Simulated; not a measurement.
Pr on a Mg site in MgO: two starts of the same cell (charge +2)

Level of theory: PBE+U (Pr 6 eV), collinear spin, scalar-relativistic; plane waves to 420 eV (PAW set soft_2), k-mesh 2×2×2 shifted by half a step.

The host crystal:

```
Mg O
1.0
     0.00000    2.12679    2.12679
     2.12679    0.00000    2.12679
     2.12679    2.12679    0.00000
Mg O
1 1
Direct
  0.00000 0.00000 0.00000
  0.50000 0.50000 0.50000
```

The dopant sits at (0.000, 0.000, 0.000) in fractions of that cell, in a supercell of 32 atoms (matrix rows [[-1,-1,-1],[3,-1,-1],[-1,-1,3]]). The two runs start Pr with different moments and its neighbours at different distances; then the atoms relax.

```tsv
start	starting moment on Pr (μB)	final moment along the start's (μB)	moment of the cell (μB)	4f electrons (Löwdin, with covalent weight)	nearest neighbours (Å)	gap on the mesh (eV)	carrier in a band of the host
first (2.27 Å to the neighbours)	1	1.07	1.00	2.0	6 O at 2.20	2.41	no
second (2.30 Å to the neighbours)	2	1.07	1.00	2.0	6 O at 2.20	2.41	no
```

Which start ends lower?

Neither: both end within 0.01 eV, with a moment that matches Pr4+ (4f1).

Caveats: open f or d shells may hold a state above the lowest; state may not be the lowest; the supercell is small; the atoms kept the symmetry of the start, so a distorted state could lie lower; a known weakness of the program can leave open 4f or 5f shells on a higher state.

Time and hardware: 8 of the runs behind this took 0.49 to 57 s of wall time each (median 12 s), on 8 threads of Arm Neoverse V2. For example: PBE single point (32 atoms), 1 s; PBE cell relaxation (2 atoms), 1.4 s; PBE phonon run, 3.3 s; PBE+U relaxation (4 runs, 32 atoms), 21 to 57 s each. Each time covers all that its run computed. The machines were shared with other jobs. The program was a development build.
